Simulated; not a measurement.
**TaRu: moving Ru off its site**

TaRu, Pm-3m, a = 3.187 Å (as given, not relaxed at this level: -7.6 GPa). The structure is a COD entry; whether it is the stable form wasn't checked. The program: r2SCAN, PAW, 500 eV, Γ-centred 16×16×16 mesh on 2 atoms, Gaussian smearing 0.15 eV; no spin polarisation.

```
CELL_PARAMETERS angstrom
3.18700 0.00000 0.00000
0.00000 3.18700 0.00000
0.00000 0.00000 3.18700
ATOMIC_POSITIONS crystal
Ta 0.50000 0.50000 0.50000
Ru 0.00000 0.00000 0.00000
```

Atom 2 (Ru) moves by x along the unit vector (-0.577, -0.577, -0.577), with its periodic images; all else is held. y is the free energy of the cell over the start, F the force along the path summed over the moved atoms. Symmetry makes y even in x.

| x (Å) | y (meV) | F (eV/Å) |
| --- | --- | --- |
| -0.5000 | ? | ? |
| -0.2500 | 141.6 | 1.31 |
| 0.0000 | 0.0 | 0.00 |
| 0.0625 | 7.5 | -0.24 |
| 0.1250 | 31.1 | -0.52 |
| 0.1875 | 74.0 | -0.87 |
| 0.3125 | 240.0 | -1.86 |
| 0.3750 | 376.1 | -2.52 |
| 0.4375 | 557.6 | -3.32 |

Q: Fit y = c2 x² + c4 x⁴ to the energies of the other rows, give the force constant, and predict energy and force of the missing row.

A: Least squares on the rows shown. y = 1966.4 x² + 4967.3 x⁴. The force constant is 2 c2 = 3.93 eV/Å², for the cell as given, at -7.6 GPa (for all images moving together, not for a lone atom). With two atoms in a cubic cell this is the optical mode at Γ (in a metal it hangs on mesh and smearing): ω = 521.5 √(2 c2/μ) = 128 cm⁻¹ for μ = 64.85 u. The force −dy/dx at the missing row is 4.45 eV/Å (computed 4.27). At x = -0.5000 the fit asked for gives 802.1 meV. The run gave 794.3 meV, so the fit is 7.8 meV too high, a small miss on the scale of the series.

Spin–orbit coupling is left out, which can shift energies with elements as heavy as these.

Ru sits in a single well at the cube centre of its Ta neighbours, with no sign of off-centring along the body diagonal, and the restoring force grows faster than linearly. Moving Ru this way shortens one Ta–Ru contact directly while stretching the opposite one. Inversion symmetry cancels the odd terms, and the steep short-range repulsion on the compressed side probably supplies most of the positive quartic term. Metallic screening also removes the long-range dipole forces that can drive off-centring in polar insulators.

The predicted force, 4.45 against 4.27 eV/Å, is relatively further off than the energy, as expected when a truncated polynomial is differentiated near the end of its range. This suggests that higher-order terms already matter there, so c4 is an effective coefficient rather than a pure fourth derivative.

The stiff optical mode doesn't conflict with the known martensitic transformation of cubic TaRu on cooling, since that involves a lattice shear which this fixed-cell path doesn't probe.

Cost: 9 of the runs behind this (r2SCAN single point; inputs of 2 atoms) needed 6.6 to 32 s of wall time each (median 21 s), on one thread of Intel Xeon 6975P-C (Granite Rapids) or Intel Xeon Platinum 8488C (Sapphire Rapids). Launch command: `dft run input.yaml --threads 1 --pin off --max-ram 2560MiB --backend cpu --events-out ev --progress --plain --runs-dir out`. The hosts were shared with other jobs. The program was a development build.
